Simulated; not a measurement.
**SnSb: LAPW beside PAW**

The same cell of SnSb is computed with all-electron LAPW, PAW on the default files and all-electron PAW on datasets made for the crystal, to set the results side by side.

Program: an electronic-structure code. Level of theory: DFT PBE, scalar-relativistic. These are calculated values, not measurements.

## Step 1: The starting structure

The structure is trigonal, space group R-3m (No. 166). Conventional cell: a = 4.307 Å, b = 4.307 Å, c = 10.721 Å, α = 90.00°, β = 90.00°, γ = 120.00°. Sn (site symmetry -3m) has 6 Sb at 3.06 Å as nearest neighbours. Sb (site symmetry -3m) has 6 Sn at 3.06 Å as nearest neighbours.

Structure file:

```cif
data_structure
_symmetry_space_group_name_H-M 'R-3m:H'
_symmetry_Int_Tables_number 166
_cell_length_a 4.3068
_cell_length_b 4.3068
_cell_length_c 10.7212
_cell_angle_alpha 90.000
_cell_angle_beta 90.000
_cell_angle_gamma 120.000
_cell_volume 172.22
loop_
_atom_site_label
_atom_site_type_symbol
_atom_site_symmetry_multiplicity
_atom_site_Wyckoff_symbol
_atom_site_fract_x
_atom_site_fract_y
_atom_site_fract_z
_atom_site_occupancy
Sn1 Sn 3 a 0.00000 0.00000 0.00000 1
Sb1 Sb 3 b 0.33333 0.66667 0.16667 1
```

The file gives the conventional cell by its symmetry; the runs use the cell typed in the input.

Structure: COD 9013158, as refined from experiment and not relaxed.

Atoms are numbered in the order of the input: Sn1, Sb2.

## Step 2: All-electron LAPW

File input.yaml:

```yaml
crystal:
  lattice:
    - [2.153413929, 1.2432741116, 3.5737475825]
    - [-2.153413929, 1.2432741116, 3.5737475825]
    - [0.0, -2.4865482231, 3.5737475825]
  atoms:
    - { symbol: Sn, position: [0.0, 0.0, 0.0] }
    - { symbol: Sb, position: [0.5, 0.5, 0.5] }
kpoints:
  mp_grid: { grid: [12, 12, 12] }
  band_path:
    path:
      - [0.0, 0.0, 0.0]
      - [0.5, 0.5, 0.5]
      - [0.7526479674, 0.2473520326, 0.5]
      - [0.5, -0.2473520326, 0.2473520326]
      - [0.5, 0.0, 0.0]
      - [0.0, 0.0, 0.0]
      - [0.3736760163, -0.3736760163, 0.0]
      - [0.6263239837, 0.0, 0.3736760163]
      - [0.5, 0.0, 0.5]
    npoints: 8
scf:
  occupations: { method: fermi_dirac, width: 0.05 }
hamiltonian:
  xc: pbe
  pseudopotentials: { kind: all_electron, lapw: { basis_error: 0.0005 } }
output:
  forces: true
  stress: true
  eigenvalues: true
  populations: true
  dos: { projected: true, de: 0.2, e_range: [-14, 8] }
```

## Step 3: PAW on the default files

Edit input.yaml of step 2 so:

```diff
@@ -26,3 +26,3 @@
   xc: pbe
-  pseudopotentials: { kind: all_electron, lapw: { basis_error: 0.0005 } }
+  pseudopotentials: { kind: paw }
 output:
@@ -31,3 +31,5 @@
   eigenvalues: true
+  efg: { contact_densities: true }
   populations: true
+  bader: true
   dos: { projected: true, de: 0.2, e_range: [-14, 8] }
```

## Step 4: All-electron PAW on datasets made for the crystal

Edit input.yaml of step 3 so:

```diff
@@ -26,3 +26,3 @@
   xc: pbe
-  pseudopotentials: { kind: paw }
+  pseudopotentials: { kind: all_electron, datasets: crystal }
 output:
@@ -32,4 +32 @@
   efg: { contact_densities: true }
-  populations: true
-  bader: true
-  dos: { projected: true, de: 0.2, e_range: [-14, 8] }
```

(Steps that only read results are left out.)

What does the calculation give? Wanted: pressure; gap; Bader charges.

**Answer**, as computed:

```
           quantity                                           value
           pressure  LAPW 1.76, PAW 1.75, crystal datasets 1.76 GPa
         gap (LAPW)                                            none
Bader charges (PAW)                          Sn1 +0.33, Sb2 -0.33 e
```

**Reading.** At this geometry the cell is under compression of 1.8 GPa, so it would expand if let go. The count of 45 electrons in bands leaves a band partly filled, so there is no gap. Within 0.3 eV of the Fermi level the largest projected share is Sb 5p (51 %). The projection holds only the free atom's occupied shells (Sn 5s, Sn 5p, Sb 5s, Sb 5p in this range). The field gradient at Sb2, the largest by crystal datasets, is 0.56 by PAW and 0.55 by crystal datasets (10²¹ V/m²), within 5 %. No spin–orbit coupling: at heavy atoms the gradients can be off by tens of per cent for that reason. PAW lies less than 0.01 GPa from LAPW in pressure. The price, with the outputs that each input asks for: 71 s for LAPW against 25 s for PAW, about 2.8 to one. Spin-orbit coupling is left out, though the cell holds Sb; in elements this heavy it can shift bands and gaps by tenths of an eV.

Cost: 3 timed runs behind this (inputs of 2 atoms) took 25 to 71 s of wall time each, on one thread (processor not recorded). The program was a development build.
